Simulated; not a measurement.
# InTe (Fm-3m): settings compared, part 2 of 2

Earlier steps stand in the parts before.

## (5) Relaxation of cell and atoms, revPBE+D4

input.yaml reads:

```yaml
crystal:
  lattice:
    - [0.0, 3.08, 3.08]
    - [3.08, 0.0, 3.08]
    - [3.08, 3.08, 0.0]
  atoms:
    - { symbol: Te, position: [0.5, 0.5, 0.5] }
    - { symbol: In, position: [0.0, 0.0, 0.0] }
kpoints:
  mp_grid: { grid: [8, 8, 8] }
scf:
  occupations: { method: fermi_dirac, width: 0.05 }
hamiltonian:
  xc: revpbe
  dispersion: d4
  pseudopotentials: { kind: all_electron, lapw: { basis_error: 0.001 } }
output:
  forces: true
  stress: true
relax:
  f_tol: 0.01
  max_steps: 60
  cell: {}
```

Potentials or basis: all-electron LAPW, scalar-relativistic.

On the command line:

```sh
$ dft run input.yaml --threads 1 --pin off --max-ram 3072MiB --backend cpu --events-out ev --progress --plain --runs-dir out
```

The program printed:

```text
Warning: RAYON_NUM_THREADS=1 ignored (pool sized by the plan → 1); use --threads N
The last accepted step is kept in <dir> (removed where the run ends without a failure and the disk answers)
LAPW: plane waves up to 7.512 Å⁻¹, error target 1.0e-3 eV per atom; small_component_spin mean_spin; In in spheres of 1.510 Å, 21 of its electrons in bands, Dirac shells []; Te in spheres of 1.478 Å, 24 of its electrons in bands, Dirac shells [] (how accurate: hamiltonian.pseudopotentials.lapw.basis_error, Limitations)
Engine: dft, aarch64-unknown-linux-gnu
Pseudopotentials: kind: all_electron
Pseudopotential: Te, LAPW, valence charge 24, lapw/all_electron/scalar/gaussian/Te, Koelling and Harmon's equation, gaussian nucleus
Pseudopotential: In, LAPW, valence charge 21, lapw/all_electron/scalar/gaussian/In, Koelling and Harmon's equation, gaussian nucleus
Functional definition: revPBE
  parameter kappa = 1.245
  parameter beta = 0.06672455060314922
  exchange = pbe_x(kappa = kappa, mu = beta*pi^2/3)
  correlation = pbe_c(beta = beta)
Crystal: 2 atoms, lattice volume = 58.436 Å³
Basis set: ecut = 215.01396659660242 eV, 411 PW (Γ), exchange–correlation at level 2
Bands: 27, of which v1, the nominal top of the filled ones, is band 23 counted from 1 (22 counted from 0)
Symmetry: 48 space group operations
Space group: Fm-3m (ITA 225), of the structure as read, at distance tolerance 3.9e-5 Å
k-points: 29 of 512
Non-local potential: Te, projectors of the file, none
Non-local potential: In, projectors of the file, none
Initial density: superposition of atomic densities (chi_scale 0.1, normalization cell, long waves kept (reshape's long-wave potential 0.00 eV rms))
Initial wavefunctions: plane waves of lowest kinetic energy (no species holds an atomic orbital)
Functional: x = revpbe(κ = 1.245, μ = 0.2195149727645171), c = pbe(β = 0.06672455060314922)
iter 1 solved again at ethr=4.39e-4 eV; its pass at ethr=1.00e-1 eV (dr2=1.97e-1 eV) is discarded
SCF iter   1: F=—  HF=-344944.534499 eV  |F-HF|=—  |Δ(HF+E_count)|=         —  Δρ=1.32e-2  dr2=1.98e-1  ethr=4.39e-4  ⟨swp⟩=2.7  Hψ=5042  notcnv=0
preconditioner: auto → LDOS  [metal: Δε(μ)=0.079 eV  Ē_g=14.105 eV  σ=0.050 eV  W_gap=0.37  n_scr=14 (ndim 8)  ℏωp=21.2 eV  f_vac=0.022  D(μ)=1.57/eV (n_scr^D=14)  β→1.0]
SCF iter   2: F=—  HF=-344944.489335 eV  |F-HF|=—  |Δ(HF+E_count)|=   4.52e-2  Δρ=4.98e-3  dr2=3.24e-2  ethr=4.39e-4  ⟨swp⟩=2.0  Hψ=2407  notcnv=0
iter 3 solved again at ethr=2.67e-6 eV; its pass at ethr=7.21e-5 eV (dr2=1.20e-3 eV) is discarded
SCF iter   3: F=—  HF=-344944.496450 eV  |F-HF|=—  |Δ(HF+E_count)|=   7.11e-3  Δρ=9.49e-4  dr2=1.20e-3  ethr=2.67e-6  ⟨swp⟩=2.0  Hψ=3996  notcnv=0
SCF iter   4: F=—  HF=-344944.478682 eV  |F-HF|=—  |Δ(HF+E_count)|=   1.78e-2  Δρ=5.57e-4  dr2=2.49e-4  ethr=2.67e-6  ⟨swp⟩=3.0  Hψ=2507  notcnv=0
SCF iter   5: F=—  HF=-344944.478798 eV  |F-HF|=—  |Δ(HF+E_count)|=   1.16e-4  Δρ=1.19e-4  dr2=1.40e-5  ethr=5.54e-7  ⟨swp⟩=2.5  Hψ=2307  notcnv=0
SCF iter   6: F=—  HF=-344944.478791 eV  |F-HF|=—  |Δ(HF+E_count)|=   6.68e-6  Δρ=4.43e-5  dr2=1.70e-6  ethr=3.11e-8  ⟨swp⟩=2.6  Hψ=2311  notcnv=0
SCF iter   7: F=—  HF=-344944.478791 eV  |F-HF|=—  |Δ(HF+E_count)|=   4.01e-7  Δρ=1.17e-5  dr2=1.02e-7  ethr=3.78e-9  ⟨swp⟩=2.8  Hψ=2349  notcnv=0
SCF iter   8: F=-344944.478791 eV  HF=-344944.478791 eV  |F-HF|=2.97e-9  |Δ(HF+E_count)|=   9.83e-8  Δρ=1.66e-6  dr2=1.11e-9  ethr=2.27e-10  ⟨swp⟩=3.0  Hψ=2418  notcnv=0
SCF 1 converged in 8 iterations: F = -344944.478791 eV  dr2 = 1.11e-9
relax step   1: F+E_penalty+E_count = -344944.47879092 eV  Δ(F+E_penalty+E_count) = +0.000e0 eV  max|allowed force component| = 6.245e-31 eV/Å  Δτ_max = 0.0000 Å  P = +0.579 GPa  Ω = 58.436 Å³  (8 SCF iters, accepted)
Crystal: 2 atoms, lattice volume = 59.406 Å³
Basis set: ecut = 212.66789699366748 eV, 411 PW (Γ), exchange–correlation at level 2
Initial density: handed on by an earlier stage of this run
Initial wavefunctions: those handed on with the density
iter 1 solved again at ethr=1.07e-7 eV; its pass at ethr=1.00e-1 eV (dr2=4.83e-5 eV) is discarded
SCF iter   1: F=—  HF=-344944.479955 eV  |F-HF|=—  |Δ(HF+E_count)|=         —  Δρ=2.20e-4  dr2=7.03e-5  ethr=1.07e-7  ⟨swp⟩=4.1  Hψ=4248  notcnv=0
preconditioner: auto → LDOS  [metal: Δε(μ)=0.044 eV  Ē_g=14.359 eV  σ=0.050 eV  W_gap=0.21  n_scr=14 (ndim 8)  ℏωp=21.0 eV  f_vac=0.058  D(μ)=1.41/eV (n_scr^D=14)  β→1.0]
SCF iter   2: F=—  HF=-344944.479938 eV  |F-HF|=—  |Δ(HF+E_count)|=   1.62e-5  Δρ=8.23e-5  dr2=9.66e-6  ethr=1.07e-7  ⟨swp⟩=2.1  Hψ=2290  notcnv=0
iter 3 solved again at ethr=5.63e-11 eV; its pass at ethr=2.15e-8 eV (dr2=2.53e-8 eV) is discarded
SCF iter   3: F=—  HF=-344944.479937 eV  |F-HF|=—  |Δ(HF+E_count)|=   1.69e-6  Δρ=7.44e-6  dr2=2.53e-8  ethr=5.63e-11  ⟨swp⟩=2.8  Hψ=3964  notcnv=0
SCF iter   4: F=—  HF=-344944.479936 eV  |F-HF|=—  |Δ(HF+E_count)|=   5.09e-7  Δρ=5.38e-6  dr2=1.19e-8  ethr=5.62e-11  ⟨swp⟩=3.0  Hψ=2573  notcnv=0
SCF iter   5: F=-344944.479936 eV  HF=-344944.479936 eV  |F-HF|=1.46e-9  |Δ(HF+E_count)|=   2.44e-8  Δρ=1.67e-6  dr2=1.36e-9  ethr=2.65e-11  ⟨swp⟩=3.0  Hψ=2423  notcnv=0
SCF 2 converged in 5 iterations: F = -344944.479936 eV  dr2 = 1.36e-9
relax step   2: F+E_penalty+E_count = -344944.47993611 eV  Δ(F+E_penalty+E_count) = -1.145e-3 eV  max|allowed force component| = 3.780e-31 eV/Å  Δτ_max = 0.0000 Å  P = -0.188 GPa  Ω = 59.406 Å³  (5 SCF iters, accepted)
Crystal: 2 atoms, lattice volume = 59.165 Å³
Basis set: ecut = 213.24467376629565 eV, 411 PW (Γ), exchange–correlation at level 2
iter 1 solved again at ethr=6.14e-9 eV; its pass at ethr=1.00e-1 eV (dr2=2.76e-6 eV) is discarded
SCF iter   1: F=—  HF=-344944.480083 eV  |F-HF|=—  |Δ(HF+E_count)|=         —  Δρ=5.54e-5  dr2=4.39e-6  ethr=6.14e-9  ⟨swp⟩=4.9  Hψ=4307  notcnv=0
preconditioner: auto → LDOS  [metal: Δε(μ)=0.077 eV  Ē_g=14.381 eV  σ=0.050 eV  W_gap=0.33  n_scr=14 (ndim 8)  ℏωp=21.0 eV  f_vac=0.056  D(μ)=1.41/eV (n_scr^D=14)  β→1.0]
SCF iter   2: F=—  HF=-344944.480082 eV  |F-HF|=—  |Δ(HF+E_count)|=   1.12e-6  Δρ=2.04e-5  dr2=5.91e-7  ethr=6.14e-9  ⟨swp⟩=2.3  Hψ=2296  notcnv=0
iter 3 solved again at ethr=5.35e-12 eV; its pass at ethr=1.31e-9 eV (dr2=2.41e-9 eV) is discarded
SCF iter   3: F=—  HF=-344944.480082 eV  |F-HF|=—  |Δ(HF+E_count)|=   9.12e-8  Δρ=2.03e-6  dr2=2.40e-9  ethr=5.35e-12  ⟨swp⟩=2.6  Hψ=3940  notcnv=0
SCF iter   4: F=-344944.480082 eV  HF=-344944.480082 eV  |F-HF|=4.25e-9  |Δ(HF+E_count)|=   4.79e-8  Δρ=1.54e-6  dr2=9.67e-10  ethr=5.34e-12  ⟨swp⟩=3.0  Hψ=2573  notcnv=0
SCF 3 converged in 4 iterations: F = -344944.480082 eV  dr2 = 9.67e-10
relax step   3: F+E_penalty+E_count = -344944.48008157 eV  Δ(F+E_penalty+E_count) = -1.455e-4 eV  max|allowed force component| = 6.968e-30 eV/Å  Δτ_max = 0.0000 Å  P = -0.005 GPa  Ω = 59.165 Å³  (4 SCF iters, accepted)
iter 1 solved again at ethr=2.12e-12 eV; its pass at ethr=1.00e-1 eV (dr2=9.54e-10 eV) is discarded
SCF iter   1: F=—  HF=-344944.480082 eV  |F-HF|=—  |Δ(HF+E_count)|=         —  Δρ=1.53e-6  dr2=9.55e-10  ethr=2.42e-12 (applied; sched 2.12e-12)  ⟨swp⟩=5.4  Hψ=4015  notcnv=0
preconditioner: auto → LDOS  [metal: Δε(μ)=0.076 eV  Ē_g=14.380 eV  σ=0.050 eV  W_gap=0.33  n_scr=14 (ndim 8)  ℏωp=21.0 eV  f_vac=0.056  D(μ)=1.41/eV (n_scr^D=14)  β→1.0]
iter 2 solved again at ethr=1.00e-12 eV; its pass at ethr=2.12e-12 eV (dr2=3.81e-11 eV) is discarded
SCF iter   2: F=-344944.480081 eV  HF=-344944.480081 eV  |F-HF|=6.52e-9  |Δ(HF+E_count)|=   8.50e-8  Δρ=3.12e-7  dr2=3.81e-11  ethr=1.83e-12 (applied; sched 1.00e-12)  ⟨swp⟩=2.0  Hψ=4184  notcnv=0
SCF 4 converged in 2 iterations: F = -344944.480081 eV  dr2 = 3.81e-11
relax step   4: F+E_penalty+E_count = -344944.48008144 eV  Δ(F+E_penalty+E_count) = +1.283e-7 eV  max|allowed force component| = 5.654e-30 eV/Å  Δτ_max = 0.0000 Å  P = -0.005 GPa  Ω = 59.165 Å³  stress off target by 4.53e-3 GPa  SCF on the basis re-selected at this cell (its energy is not comparable with the rows above)  (2 SCF iters)
basis re-selected at this cell: Δ(F+E_penalty+E_count) = +1.283e-7 eV, ΔP = -0.000 GPa vs the last step (what re-selecting the basis moved, after the strain that the cell walked since its last selection, with what the two solves' SCF thresholds leave and, on support functions, any second-order correction that the steps lacked; it is no measure of the basis error at this ecutwfc). This SCF's stress stands 4.53e-3 GPa from its target on what of the cell is left free (relax.cell.stress_tol is 5.00e-2 GPa) and its largest allowed force component is 5.65e-30 eV/Å (relax.f_tol is 1.00e-2 eV/Å): within both
SCF converged after 2 iterations
Free energy (F): -344944.480081 eV
Harris-Foulkes:  -344944.480081 eV  (|F-HF|=6.52e-9)
Internal energy: -344944.468956 eV  (E = F + TS)
E sigma→0 (E₀):  -344944.474519 eV
Entropy (-TS):   -0.011125 eV (-5.562 meV/atom)
Fermi energy:    12.517825 eV
--- Per-component energies (eV) ---
  E_band       = -1659.487468
  E_kinetic    = 363260.838999
  E_xc         = -9157.351236
  E_electrostatic = -699046.659918  (all electrons and nuclei)
  E_disp       = -1.296801  (pairwise vdW)
  E_smearing   = -0.011125  (= −TS)
  E_closure    = 0.000000  (closes the sum)
  E_atoms      = -344937.577269  (free atoms, spherical and without spin; not in F)
  Σ components = -344944.480081   (vs F -344944.480081, Δ=0.00e0)
  Basis errors (estimates in eV, not in F): energy 3.6e-4 per atom: plane waves 3.4e-4 (1.9e-4 summed), levels above the bands 6.7e-45, relativity 3.7e-8, radial functions 2.1e-5, core shells 1.1e-8; eigenvalues (radial functions only) 3.8e-7; not estimated: angular momenta, meshes, grids; target (lapw.basis_error) 1.0e-3; muffin-tin radii In 1.516 Å, Te 1.484 Å
--- Forces (eV/Å), atoms counted from 1 ---
  atom   1  Te    -0.00000000     0.00000000     0.00000000
  atom   2  In     0.00000000    -0.00000000    -0.00000000
  max |Σ_I F_I| component: 7.63e-30 eV/Å
--- Stress (GPa, compression-positive) ---
       -0.004530      -0.000000       0.000000
       -0.000000      -0.004530      -0.000000
        0.000000      -0.000000      -0.004530
  P = ⅓ Tr σ = -0.0045 GPa (-0.045 kbar)
--- Relaxed structure (3 steps of the walk, 3 accepted, 1 SCFs on fresh bases) ---
  F+E_penalty+E_count = -344944.48008144 eV   max|allowed force component| = 5.654e-30 eV/Å   (the final SCF, on the basis selected at the relaxed cell)
  cell:  # Å, volume = 59.1650 Å³
    - [9.935753773423235e-34, 3.092750998647028, 3.092750998647028]
    - [3.092750998647028, 2.547686016447794e-35, 3.092750998647028]
    - [3.092750998647028, 3.092750998647028, -7.64527495657504e-35]
  atoms:
    - { symbol: Te, position: [0.5000000000000001, 0.5000000000000001, 0.5000000000000001] }
    - { symbol: In, position: [2.7682637525864493e-36, -2.6054247083164363e-36, -2.279746619777446e-36] }
```

It took 27 s on 1 thread of Arm Neoverse V1, shared host; peak memory 0.34 GiB.

Results:

```
Free energy                            : -344944.4801 eV
Relaxed volume                         : 29.58 Å³/atom
Relaxed cell                           : a = 4.374 Å, b = 4.374 Å, c = 4.374 Å, α = 60.00°, β = 60.00°, γ = 60.00°
Space group after relaxing (to 0.05 Å) : Fm-3m (No. 225)
Energy gained by relaxing              : 0.6 meV/atom
Ionic steps                            : 4
Pressure after relaxing                : 0.0 GPa
```

Step by step:
```
step  energy change (eV)  largest force (eV/Å)  volume (Å³)
   1              0.0000                0.0000        58.44
   2             -0.0011                0.0000        59.41
   3             -0.0013                0.0000        59.16
   4             -0.0013                0.0000        59.16
```

Final structure:
```
Te In
1.0
     0.00000    3.09275    3.09275
     3.09275    0.00000    3.09275
     3.09275    3.09275    0.00000
Te In
1 1
Cartesian
  3.0928 3.0928 3.0928
  0.0000 0.0000 0.0000
```

## (6) The runs side by side

```tsv
task	level	cell	k mesh	cutoff (eV)	smearing	basis error allowed	gap on the mesh (eV)	pressure (GPa)
single point	PBE	as given	6 × 6 × 6	173	fermi-dirac 0.06 eV	0.003 eV/atom	none	2.9
single point	PBE	as given	8 × 8 × 8	199	gaussian 0.015 eV	0.001 eV/atom	none	3.1
single point	PBE	as given	8 × 8 × 8	199	gaussian 0.022 eV	0.001 eV/atom	none	3.0
relaxation of cell and atoms	revPBE+D4	relaxed	8 × 8 × 8	-	fermi-dirac 0.05 eV	0.001 eV/atom	-	0.0
```

Alike in all rows: potentials or basis all-electron LAPW, scalar-relativistic; no spin polarisation.

Every run on the cell as given and a fine mesh finds a metal.

Caveats: the k mesh is thin for a metal, which can move the energy by tens of meV per atom (some runs).

Compare energies only between runs with the same functional and basis.
